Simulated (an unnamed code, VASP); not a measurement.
## Cross-check of B17P18 (V_B) between VASP and the unnamed code

One calculation is typed for both programs; each brings its own data sets. How far apart do they land? Of the first pair: The structure shown is the start of the unnamed-code relaxation below; VASP solves that cell, so the two are compared at the walk's first step.

Calculated with the unnamed code; plane waves, with VASP 6.6.1 beside it; r2SCAN.

### 1. The structure

The cell holds 35 atoms: 17 B and 18 P. Cell: a = 6.415 Å, b = 9.623 Å, c = 9.623 Å, α = 60.0°, β = 60.0°, γ = 60.0°. It derives from BP (BP (F-43m)). Nearest the centre at fractional (0.500, 0.333, 0.667): P19 at 1.92 Å, P20 at 1.94 Å, P28 at 1.96 Å, P22 at 2.00 Å, B12 at 3.16 Å, B14 at 3.16 Å, B16 at 3.17 Å, B17 at 3.17 Å. The cell carries charge −1.

Coordinates:

```cif
data_structure
_symmetry_space_group_name_H-M 'P 1'
_symmetry_Int_Tables_number 1
_cell_length_a 6.4154
_cell_length_b 9.6231
_cell_length_c 9.6231
_cell_angle_alpha 60.000
_cell_angle_beta 60.000
_cell_angle_gamma 60.000
_cell_volume 420.09
loop_
_atom_site_label
_atom_site_type_symbol
_atom_site_fract_x
_atom_site_fract_y
_atom_site_fract_z
_atom_site_occupancy
B1 B 0.99919 0.00596 0.99596 1
B2 B 0.99507 0.00317 0.32932 1
B3 B 0.99175 0.00049 0.66682 1
B4 B 0.00395 0.33135 0.99504 1
B5 B 0.99452 0.33051 0.33416 1
B6 B 0.00801 0.32830 0.66631 1
B7 B 0.99472 0.66744 0.99706 1
B8 B 0.99876 0.66591 0.33920 1
B9 B 0.00796 0.66628 0.66681 1
B10 B 0.50592 0.99897 0.99447 1
B11 B 0.49320 0.00570 0.33312 1
B12 B 0.49733 0.00554 0.66734 1
B13 B 0.50122 0.32837 0.99891 1
B14 B 0.50231 0.33039 0.33862 1
B15 B 0.50017 0.67170 0.00019 1
B16 B 0.50523 0.66277 0.33718 1
B17 B 0.50542 0.66265 0.66335 1
P18 P 0.38080 0.25342 0.24574 1
P19 P 0.38014 0.24966 0.58611 1
P20 P 0.38392 0.24703 0.91354 1
P21 P 0.36751 0.58199 0.25127 1
P22 P 0.37589 0.58763 0.58429 1
P23 P 0.36860 0.58859 0.91813 1
P24 P 0.36832 0.91605 0.25577 1
P25 P 0.37581 0.92067 0.57736 1
P26 P 0.38108 0.91127 0.91928 1
P27 P 0.87396 0.24959 0.24542 1
P28 P 0.87422 0.24876 0.58924 1
P29 P 0.88454 0.24792 0.91461 1
P30 P 0.88280 0.57883 0.25145 1
P31 P 0.86999 0.58001 0.58447 1
P32 P 0.87434 0.58068 0.91364 1
P33 P 0.87296 0.91553 0.25613 1
P34 P 0.87239 0.91406 0.58967 1
P35 P 0.87916 0.91298 0.91310 1
```

### 2. The unnamed code: relaxation, r2SCAN

The unnamed code runs on its PAW soft_1 files.

The two programs are compared at the cell with which this relaxation starts, whose forces are those of its first step.

input.yaml reads:

```yaml
crystal:
  lattice:
    - [0.0, 2.26818541, 2.26818541]
    - [2.26818541, 0.0, 2.26818541]
    - [2.26818541, 2.26818541, 0.0]
  atoms:
    - { symbol: B, position: [0.0, 0.0, 0.0] }
    - { symbol: P, position: [0.75, 0.75, 0.75] }
  supercell: [2, 3, 3]
  defects: [{ vacancy: 28 }]
total_charge: -1
basis:
  ecutwfc: 500
  xc_grid: 2
hamiltonian:
  xc: r2scan
  pseudopotentials: { kind: paw, paw: { folder: soft_1 } }
kpoints:
  mp_grid: { grid: [1, 1, 1], shift: [0.25, 0.25, 0.25] }
scf:
  occupations: { method: fixed }
  max_iter: 60
output:
  forces: true
  charged_corrections: { epsilon: 9.31, static_epsilon: 9.42 }
relax:
  f_tol: 0.02
  max_steps: 80
  random_displacement: { amplitude: 0.05, seed: 4727 }
checkpoint:
  write: "../qm1.relax.run"
  compress: false
  write_wavefunctions: true
  write_every: 100000
```

Command:

```sh
$ dft run input.yaml --threads 8 --pin off --max-ram 15073MiB --backend cpu --events-out ev --progress --plain --runs-dir out
```

Numbers of over 12 decimals in the logs are rounded to 6 here.

The log of the run:

```text
Engine: dft, x86_64-unknown-linux-gnu
Pseudopotentials: kind: paw
Pseudopotential: B, paw, valence charge 3, recommended cutoff 500 eV (meta_gga), soft_1/B.paw
Pseudopotential: P, paw, valence charge 5, recommended cutoff 500 eV (meta_gga), soft_1/P.paw
Functional definition: r2SCAN
  parameter k0 = 0.174
  parameter k1 = 0.065
  parameter a1 = 4.9479
  exchange = r2scan_x(k0 = k0, k1 = k1, a1 = a1)
  correlation = r2scan_c
Crystal: 35 atoms, lattice volume = 420.086 Å³
Basis set: ecut = 500 eV, 10687 PW (Γ), exchange–correlation on 96×144×144 points (8 copies of the dense FFT grid, shifted against one another)
Bands: 106, of which v1, the nominal top of the filled ones, is band 71 counted from 1 (70 counted from 0)
Symmetry: 1 space group operations
k-points: 1
Non-local potential: B, projectors of the file, l = 0: 2, l = 1: 2, l = 2: 1
Non-local potential: P, projectors of the file, l = 0: 2, l = 1: 2, l = 2: 1
PAW form: soft (Blöchl's): semilocal exchange-correlation on the pseudo side does not see the compensation charge
PAW frozen core: B, regenerated for the run's functional (the file was generated under x = pbe(κ = 0.804, μ = 0.219515), c = pbe(β = 0.066725))
PAW frozen core: P, regenerated for the run's functional (the file was generated under x = pbe(κ = 0.804, μ = 0.219515), c = pbe(β = 0.066725))
PAW one-centre angular grid: B, 302 points (default); XC on 223 of its mesh's 2233 points in the sphere
PAW one-centre angular grid: P, 302 points (default); XC on 160 Gauss nodes
Initial density: superposition of atomic densities (chi_scale 0.1, normalization cell, long waves kept (reshape's long-wave potential 0.02 eV rms))
Initial wavefunctions: pseudopotential atomic-orbital guess
Functional: x = r2scan, c = r2scan; τ floored in thin density (d = 2e-4 eV/Å³)
SCF iter   1: F=—  HF=-16335.185179 eV  |F-HF|=—  |Δ(HF+E_count)|=         —  Δρ=8.34e-2  dr2=3.33e1  dr2_τ=3.72e0  ethr=3.10e-3  ⟨swp⟩=6.0  Hψ=400  notcnv=0  defer=33
preconditioner: auto → Resta (q_TF=auto, 2.277 Å⁻¹)  ε∞=4.6  [insulator: Δε(μ)=0.505 eV  Ē_g=11.433 eV  n_scr=82 (ndim 8)  ℏωp=21.6 eV  f_vac=0.000  ε∞_Penn≈4.6]
SCF iter   2: F=—  HF=-16329.112117 eV  |F-HF|=—  |Δ(HF+E_count)|=    6.07e0  Δρ=4.08e-2  dr2=6.68e0  dr2_τ=1.57e-1  ethr=3.10e-3  ⟨swp⟩=3.0  Hψ=194  notcnv=0  defer=32
SCF iter   3: F=—  HF=-16328.494162 eV  |F-HF|=—  |Δ(HF+E_count)|=   6.18e-1  Δρ=9.29e-3  dr2=4.33e-1  dr2_τ=1.17e-2  ethr=3.10e-3  ⟨swp⟩=3.0  Hψ=153  notcnv=0  defer=31
SCF iter   4: F=—  HF=-16328.567260 eV  |F-HF|=—  |Δ(HF+E_count)|=   7.31e-2  Δρ=9.65e-3  dr2=1.14e0  dr2_τ=1.26e-2  ethr=3.05e-4  ⟨swp⟩=4.0  Hψ=178  notcnv=0  defer=33
SCF iter   5: F=—  HF=-16328.521343 eV  |F-HF|=—  |Δ(HF+E_count)|=   4.59e-2  Δρ=3.19e-3  dr2=1.20e-1  dr2_τ=1.96e-3  ethr=3.05e-4  ⟨swp⟩=3.0  Hψ=89  notcnv=0  defer=33
SCF iter   6: F=—  HF=-16328.508518 eV  |F-HF|=—  |Δ(HF+E_count)|=   1.28e-2  Δρ=1.85e-3  dr2=3.72e-2  dr2_τ=3.35e-4  ethr=8.46e-5  ⟨swp⟩=2.0  Hψ=115  notcnv=0  defer=33
SCF iter   7: F=—  HF=-16328.505403 eV  |F-HF|=—  |Δ(HF+E_count)|=   3.12e-3  Δρ=4.70e-4  dr2=2.31e-3  dr2_τ=2.04e-5  ethr=2.62e-5  ⟨swp⟩=2.0  Hψ=82  notcnv=0  defer=33
SCF iter   8: F=—  HF=-16328.505297 eV  |F-HF|=—  |Δ(HF+E_count)|=   1.06e-4  Δρ=2.76e-4  dr2=9.07e-4  dr2_τ=9.06e-6  ethr=1.63e-6  ⟨swp⟩=3.0  Hψ=165  notcnv=0  defer=33
SCF iter   9: F=—  HF=-16328.505244 eV  |F-HF|=—  |Δ(HF+E_count)|=   5.26e-5  Δρ=7.94e-5  dr2=7.42e-5  dr2_τ=3.16e-7  ethr=6.39e-7  ⟨swp⟩=1.0  Hψ=78  notcnv=0  defer=33
SCF iter  10: F=-16328.505236 eV  HF=-16328.505239 eV  |F-HF|=2.32e-6  |Δ(HF+E_count)|=   5.57e-6  Δρ=1.65e-5  dr2=2.96e-6  dr2_τ=4.55e-8  ethr=7.04e-9  ⟨swp⟩=4.0  Hψ=347  notcnv=0
SCF 1 converged in 10 iterations: F = -16328.505236 eV  dr2 = 2.96e-6
  greatest PAW one-centre occupation: 0.780 electrons in one spin orbital (limit 2), on the P atom at site 9 (counted from 0), in its partial waves of l = 0
relax step   1: F+E_penalty+E_count = -16328.50523649 eV  Δ(F+E_penalty+E_count) = +0.000e0 eV  max|allowed force component| = 1.546e0 eV/Å  Δτ_max = 0.0000 Å  (10 SCF iters, dr2 threshold 1.00e-5 eV, accepted)
Initial density: handed on by an earlier stage of this run
Initial wavefunctions: those handed on with the density
iter 1 solved again at ethr=1.71e-4 eV; its pass at ethr=3.10e-3 eV (dr2=2.43e-1 eV) is discarded
SCF iter   1: F=—  HF=-16329.159240 eV  |F-HF|=—  |Δ(HF+E_count)|=         —  Δρ=7.71e-3  dr2=2.47e-1  dr2_τ=1.11e-1  ethr=1.71e-4  ⟨swp⟩=2.0  Hψ=433  notcnv=0  defer=33
preconditioner: auto → Resta (q_TF=auto, 2.277 Å⁻¹)  ε∞=4.8  [insulator: Δε(μ)=0.420 eV  Ē_g=11.135 eV  n_scr=82 (ndim 8)  ℏωp=21.6 eV  f_vac=0.000  ε∞_Penn≈4.8]
SCF iter   2: F=—  HF=-16329.219890 eV  |F-HF|=—  |Δ(HF+E_count)|=   6.06e-2  Δρ=4.35e-3  dr2=5.84e-2  dr2_τ=6.07e-4  ethr=1.71e-4  ⟨swp⟩=3.0  Hψ=141  notcnv=0  defer=33
[...]
NSCF: frozen V_eff on 1 k-points
the band table was solved once a step of the walk had ended and its energy, with any forces and stress, was formed, with the checks that follow a solve (701 applications of the Hamiltonian). They found nothing against the state; the energy, forces and stress were not computed again (output.eigenvalues in the input reference)
[...]
SCF converged after 2 iterations
Free energy (F): -16329.445882 eV
Harris-Foulkes:  -16329.445882 eV  (|F-HF|=4.81e-9)
Internal energy: -16329.445882 eV  (E = F + TS)
E sigma→0 (E₀):  -16329.445882 eV
Fermi energy:    9.479605 eV
--- Per-component energies (eV) ---
  E_band       = 316.548709
  E_kinetic    = 2128.694118
  E_local      = -1118.526861  (includes V_loc(G=0)·N_el)
  E_nonlocal   = 695.432381
  E_hartree    = 316.503197
  E_xc         = -1799.929249
  E_vxc        = -1927.569024  (∫ρ·V_xc dr)
  E_paw        = -11542.344283  (= ΣΔE_a)
  E_vpaw       = -182.226940  (= ΣTr[D̂ρ^β])
  E_aug_tail   = 0.000004  (compensation charges beyond the density's cutoff)
  E_vtau       = 87.738780  (kinetic-family band-sum trace: ∫τ·v_τ [+ j·A + Jᵃ·Aᵃ] dr)
  E_ewald      = -5007.326512
  E_core_change = -1.948678  (= ΣΔE_core)
  E_smearing   = -0.000000  (= −TS)
  E_closure    = -0.000000  (closes the sum)
  E_deformation_potential = -15.923105  (in the stress; not in F)
  Σ components = -16329.445882   (vs F -16329.445882, Δ=0.00e0)
--- Forces (eV/Å), atoms counted from 1 ---
  atom   1  B     -0.00020573     0.00128608     0.00124759
  atom   2  P      0.00031307     0.00009166    -0.00154792
  atom   3  B      0.00076113    -0.00072442    -0.00023666
  atom   4  P      0.00124330    -0.00166991    -0.00281815
  atom   5  B      0.00073660     0.00408134    -0.00074989
  atom   6  P      0.00135690    -0.00044112    -0.00450283
  atom   7  B     -0.00176226     0.00338950    -0.00065134
  atom   8  P     -0.00030783     0.00074825     0.00119839
  atom   9  B     -0.00151282     0.00474049     0.00245713
  atom  10  P     -0.00774148     0.00379539     0.00720192
  atom  11  B      0.00171856     0.00270499    -0.00070362
  atom  12  P      0.00045875    -0.00088570     0.00089027
  atom  13  B      0.00044326     0.00086690    -0.00122292
  atom  14  P     -0.00057998     0.00220379     0.00023976
  atom  15  B      0.00075596    -0.00099935    -0.00065725
  atom  16  P      0.00136255    -0.00282136     0.00472561
  atom  17  B     -0.00017016     0.00132147    -0.00221821
  atom  18  P      0.00011554    -0.00373685     0.00061877
  atom  19  B      0.00133961    -0.00031126     0.00069329
  atom  20  P      0.00205374    -0.00354388     0.00026595
  atom  21  B     -0.00150968     0.00035042     0.00114139
  atom  22  P     -0.00204063    -0.01309585     0.00438424
  atom  23  B      0.00001349     0.00371131    -0.00109739
  atom  24  P      0.00119604    -0.00068795     0.00042294
[...]
atom  28  P     -0.00052400    -0.00439573    -0.00063810
  atom  29  P      0.00165685    -0.00006989    -0.00048963
  atom  30  B     -0.00120574     0.00014759    -0.00190276
  atom  31  P      0.00154538    -0.00066637    -0.00242371
  atom  32  B     -0.00148745     0.00037228     0.00082703
  atom  33  P      0.00107920    -0.00363746     0.00064631
  atom  34  B     -0.00009818     0.00049298    -0.00179487
  atom  35  P     -0.00175992     0.00211266    -0.00077032
  max |Σ_I F_I| component: 1.07e-3 eV/Å
--- Charged-cell corrections in eV (Makov–Payne, q = -1.000 e, ε = 9.420) ---
  F (periodic)     = -16329.445882  (uncorrected; the corrections below are reported, never added to it)
  E_corr1          = +0.286189  (monopole, q²α_M/2εL)
  F Makov-Payne    = -16329.159694  (F + E_corr1; no measured alignment; for a localised charge, not one spread in a band: unchecked)
  no potential alignment in this run, which stands beside a crystal: run the host's input off dft write-host-input, and read the two finished runs by dft place-levels (neither reads a slab, a wire or a sheet, whose cell leaves a vacuum)
--- Band table (eV) ---
  k-point 0: bands = [... 67 lower, 7.7943, 8.1923, 9.2295, 9.4796, 9.9318, 11.1927, 11.4240, 11.6581, ... 31 higher]
--- Relaxed structure (8 steps of the walk, 7 accepted, 0 SCFs on fresh bases) ---
  F+E_penalty+E_count = -16329.44588235 eV   max|allowed force component| = 1.313e-2 eV/Å
  atoms:
    - { symbol: B, position: [0.00132921, 0.00102046, -0.000281487] }
    - { symbol: P, position: [0.372475, 0.248158, 0.252186] }
    - { symbol: B, position: [-0.000657349, 0.000685518, 0.332878] }
    - { symbol: P, position: [0.385441, 0.254597, 0.581243] }
    - { symbol: B, position: [0.00729722, -0.000907633, 0.663843] }
    - { symbol: P, position: [0.385438, 0.256743, 0.912140] }
    - { symbol: B, position: [0.00922713, 0.334165, -0.0036412] }
    - { symbol: P, position: [0.374325, 0.580448, 0.250304] }
    - { symbol: B, position: [-0.00481811, 0.330235, 0.338380] }
    - { symbol: P, position: [0.360342, 0.582903, 0.590413] }
    - { symbol: B, position: [0.00914463, 0.329011, 0.662381] }
    - { symbol: P, position: [0.377320, 0.581860, 0.917272] }
    - { symbol: B, position: [-0.000913032, 0.665911, 0.00203238] }
    - { symbol: P, position: [0.375461, 0.916608, 0.249562] }
    - { symbol: B, position: [-0.00301606, 0.666016, 0.335247] }
    - { symbol: P, position: [0.380162, 0.912205, 0.583523] }
    - { symbol: B, position: [-0.00669434, 0.670200, 0.665959] }
    - { symbol: P, position: [0.378267, 0.918749, 0.912572] }
    - { symbol: B, position: [0.504559, 0.00482318, -0.00714479] }
    - { symbol: P, position: [0.876267, 0.249694, 0.249329] }
    - { symbol: B, position: [0.500474, -0.00128299, 0.334276] }
    - { symbol: P, position: [0.859071, 0.246679, 0.593482] }
    - { symbol: B, position: [0.499327, 0.00475299, 0.663360] }
    - { symbol: P, position: [0.883587, 0.249446, 0.913063] }
    - { symbol: B, position: [0.502687, 0.332948, 0.00178844] }
    - { symbol: P, position: [0.874450, 0.579236, 0.252301] }
    - { symbol: B, position: [0.496705, 0.330954, 0.333938] }
    - { symbol: P, position: [0.874760, 0.578108, 0.583820] }
    - { symbol: P, position: [0.874189, 0.583853, 0.916257] }
    - { symbol: B, position: [0.497495, 0.668979, 0.00134055] }
    - { symbol: P, position: [0.877299, 0.914967, 0.248464] }
    - { symbol: B, position: [0.498524, 0.660512, 0.337860] }
    - { symbol: P, position: [0.872939, 0.919209, 0.582561] }
    - { symbol: B, position: [0.498467, 0.663331, 0.668149] }
    - { symbol: P, position: [0.880257, 0.915385, 0.914219] }
```

It took 12 s on 8 threads of Intel Xeon 6975P-C (Granite Rapids), shared host; peak memory 0.87 GiB.

In the SCF lines HF is the Harris–Foulkes energy and dr2 the Hartree energy of the density residual, in eV; the loop may stop once dr2 is under the threshold and the program's other checks hold. Hψ counts applications of the Hamiltonian.

### 3. VASP: single point, r2SCAN, start cell, pair 1

The same cell, functional and mesh now go to VASP, with its own data sets.

Lines of VASP's logs that name or quote its potential files are left out.

INCAR reads:

```
SYSTEM = B17P18
PREC = Accurate
ENCUT = 460
EDIFF = 1E-06
NELM = 120
ISMEAR = 0
SIGMA = 0.01
LREAL = Auto
ALGO = Normal
METAGGA = R2SCAN
LASPH = .TRUE.
NELECT = 142
NBANDS = 96
LORBIT = 11
LWAVE = .FALSE.
LCHARG = .FALSE.
ISIF = 2
ISYM = 0
GGA_COMPAT = .FALSE.
EFERMI = MIDGAP
LMIXTAU = .TRUE.
```

POSCAR reads:

```
B17P18
1.0
    0.0000000000      4.5363708171      4.5363708171
    6.8045562257      0.0000000000      6.8045562257
    6.8045562257      6.8045562257      0.0000000000
B P
17 18
Direct
    0.9991925263      0.0059567441      0.9959600598
    0.9950711701      0.0031665548      0.3293209617
    0.9917526583      0.0004942277      0.6668235002
    0.0039506250      0.3313543786      0.9950397206
    0.9945175337      0.3305081809      0.3341592640
    0.0080133440      0.3283011303      0.6663083307
    0.9947173631      0.6674444077      0.9970580006
    0.9987637695      0.6659111704      0.3391974323
    0.0079620916      0.6662828331      0.6668071876
    0.5059207222      0.9989706897      0.9944731150
    0.4932046101      0.0057020618      0.3331153311
    0.4973318079      0.0055412137      0.6673395515
    0.5012241264      0.3283691729      0.9989053658
    0.5023096858      0.3303874530      0.3386164981
    0.5001743886      0.6717042741      0.0001908280
    0.5052286492      0.6627693784      0.3371838550
    0.5054198813      0.6626511488      0.6633512679
    0.3808001086      0.2534221840      0.2457370392
    0.3801446287      0.2496615420      0.5861084643
    0.3839198933      0.2470274246      0.9135406915
    0.3675063321      0.5819938683      0.2512736971
    0.3758853870      0.5876331046      0.5842943122
    0.3686009296      0.5885912861      0.9181272507
    0.3683154591      0.9160533462      0.2557681122
    0.3758077919      0.9206714284      0.5773641028
    0.3810823827      0.9112679496      0.9192753785
    0.8739582058      0.2495909276      0.2454169596
    0.8742242775      0.2487578093      0.5892446718
    0.8845436499      0.2479243237      0.9146130612
    0.8827994142      0.5788323837      0.2514470368
    0.8699939134      0.5800101974      0.5844692685
    0.8743375839      0.5806773240      0.9136358484
    0.8729608226      0.9155287712      0.2561339700
    0.8723925269      0.9140582859      0.5896732817
    0.8791564140      0.9129849609      0.9131004718
```

KPOINTS reads:

```
Points of the shifted mesh
1
Reciprocal
 0.2500000000  0.2500000000  0.2500000000 1
```

Potentials, in the order of the species: B and P (PBE family, release 64).

Command:

```sh
$ mpirun -np 4 vasp_std
```

The log of the run:

```text
[banner, memory and clock lines left out]
running    4 mpi-ranks, on    1 nodes
[...]
|                                                                             |
|               ----> ADVICE to this user running VASP <----                  |
|                                                                             |
|     You enforced a specific xc type in the INCAR file but a different       |
|     [... a line on the potential file left out ...]
|     I HOPE YOU KNOW WHAT YOU ARE DOING!                                     |
|                                                                             |

 LDA part: xc-table for (None), standard interpolation
 POSCAR, INCAR and KPOINTS ok, starting setup
[...]
entering main loop
       N       E                     dE             d eps       ncg     rms          rms(c)
DAV:   1     0.340223206168E+03    0.34022E+03   -0.59786E+04   192   0.123E+03
DAV:   2    -0.283676791259E+03   -0.62390E+03   -0.58973E+03   232   0.215E+02
DAV:   3    -0.323813768122E+03   -0.40137E+02   -0.39649E+02   240   0.522E+01
DAV:   4    -0.324521164909E+03   -0.70740E+00   -0.70331E+00   248   0.763E+00
DAV:   5    -0.324537439024E+03   -0.16274E-01   -0.16236E-01   240   0.107E+00BRMIX: very serious problems
 the old and the new charge density differ
 old charge density:   141.00000 new  142.00000
    0.331E+01
DAV:   6    -0.304370742872E+03    0.20167E+02   -0.20045E+01   224   0.120E+01    0.202E+01
DAV:   7    -0.286587272015E+03    0.17783E+02   -0.51360E+00   240   0.645E+00    0.536E+00
DAV:   8    -0.290424059437E+03   -0.38368E+01   -0.57307E+00   216   0.706E+00    0.269E+00
DAV:   9    -0.290640035208E+03   -0.21598E+00   -0.78510E-01   240   0.219E+00    0.201E+00
[...]
DAV:  18    -0.290644943084E+03   -0.34421E-04   -0.86338E-05   224   0.202E-02    0.680E-03
DAV:  19    -0.290644945280E+03   -0.21959E-05   -0.42237E-06   208   0.756E-03    0.368E-03
DAV:  20    -0.290644944522E+03    0.75769E-06   -0.12077E-06   120   0.352E-03
   1 F= -.29064494E+03 E0= -.29064494E+03  d E =-.128058E-20
```

OUTCAR, selected parts (step 3):

```text
  Total        2.5132715     16.2013822     10.8028883     -4.9676534      8.8034544     -0.9872058
  in kB        9.5854352     61.7908957     41.2014319    -18.9462694     33.5757360     -3.7651313
  external PRESSURE =      37.5259209 kB  Pullay stress =       0.0000000 kB

 POSITION                                       TOTAL-FORCE (eV/Angst)
 -----------------------------------------------------------------------------------
      6.81760     11.30977      4.57324        -0.327359      1.207249     -1.126334
      2.26243      6.75489      4.53556         0.751823      1.210297     -0.316112
      4.54080      9.03640      4.50232        -0.248490      0.782119      1.141763
      9.02552      6.78873      2.27264         0.307854      0.620782      0.427440
      4.52277      6.78531      6.76046        -0.120975      0.756652      0.525254
      6.76788      4.57028      2.27029        -0.040682     -0.118046      0.363206
     11.32620     11.29694      9.05407         0.243183      0.815291     -0.150138
      6.83932      6.83885      9.06199        -0.094814     -0.550492     -0.130417
      9.07109      4.57345      4.56988        -0.130623     -0.701347     -0.452694
     13.56450      9.06199      9.09260         0.484559      0.266069     -0.103561
      2.30550      4.50406      2.27616        -0.356169      0.213911      0.142053
      4.57865      6.79703      2.29379        -0.425050     -0.043511     -0.648982
      9.03151      9.07085      4.50814         0.470435     -0.237117      0.837884
      4.55228      4.58280      4.52680        -0.235202     -0.927675     -0.222547
[...]
-----------------------------------------------------------------------------------
    total drift:                               -0.005971     -0.005942      0.007853

  FREE ENERGIE OF THE ION-ELECTRON SYSTEM (eV)
  ---------------------------------------------------
  free  energy   TOTEN  =      -290.6449445223 eV

  energy  without entropy=     -290.6449445223  energy(sigma->0) =     -290.64494452

[... 3 further parts left out ...]
[key lines of the parts left out:]
E-fermi :   8.0512
```

The cell is charged against a uniform background. The PAW data sets were made with PBE, which is usual practice but a small mismatch for other functionals.

[end of part 1 of 2]

[Lines on the potential files, build, host, timing and source positions are cut from VASP's logs without a mark.]

[Logs are printed without paths, hosts, clocks, repeated set-up lines and the standing remarks that a program may print on its own settings, such as how far it seeks lower states.]

[Hosts, paths, dates, database ids (printed as entryN), source tags and the programs' standing remarks are cut or masked in the printed files.]

[VASP runs that did not converge can be left out without a line of their own.]
